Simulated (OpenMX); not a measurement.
**ScF3 under changes of volume**

One of the cells (16.150 Å³/atom); the others are scaled copies at fixed shape and fractional positions:

```xyz
4
Lattice="4.0125 0.0000 0.0000 0.0000 4.0125 0.0000 0.0000 0.0000 4.0125" Properties=species:S:1:pos:R:3 pbc="T T T"
Sc    0.0000    0.0000    0.0000
F     0.0000    0.0000    2.0062
F     0.0000    2.0062    0.0000
F     2.0062    0.0000    0.0000
```

- Program: OpenMX 3.8.5
- Functional: LDA
- Potentials or basis: OpenMX 2013 LDA set, Sc7.0-s3p2d2, F6.0-s2p2d1, fixed grid of 48 × 48 × 48 points
- k mesh: 7 × 7 × 7
- Occupations: fermi-dirac, width 0.05 eV
- Spin: no spin polarisation

```tsv
volume (Å³/atom)	energy over the lowest point (meV/atom)	gap on the mesh (eV)
15.181	11.45	6.37
15.504	?	?
15.827	0.00	6.16
16.150	1.15	6.06
16.473	6.13	5.96
16.796	14.66	5.86
17.119	26.36	5.76
```

Problem. What does the run at 15.504 Å³/atom give?

Solution. Energy over the lowest point 3.26 meV/atom; gap on the mesh 6.27 eV.

Worked out: A Birch-Murnaghan fit of order 3 (a polynomial in V^(-2/3)) to the other rows has its minimum at 15.90 Å³/atom with B0 = V·E''(V) = 104 GPa and B' = 4.4. It gives 3.29 meV/atom at 15.504 Å³/atom, against the run's 3.26. A straight line through the other rows of the gap, of slope -5.07 eV per unit of ln V, gives 6.26 eV, against the run's 6.27.

Energies are extrapolated to zero smearing.

Caveats: an odd mesh through Γ misses points on the zone boundary, where band edges often lie; the basis of atomic orbitals isn't converged, which shifts pressures, moduli and gaps.

Timing: 7 timed runs behind this (LDA single point; inputs of 4 atoms) needed 74 to 87 s of wall time each (median 82 s), on one thread of Arm Neoverse V2. Launch command: `openmx ScF3.dat -nt 1 > ScF3.std`. The hosts were shared with other jobs, which can slow a run.
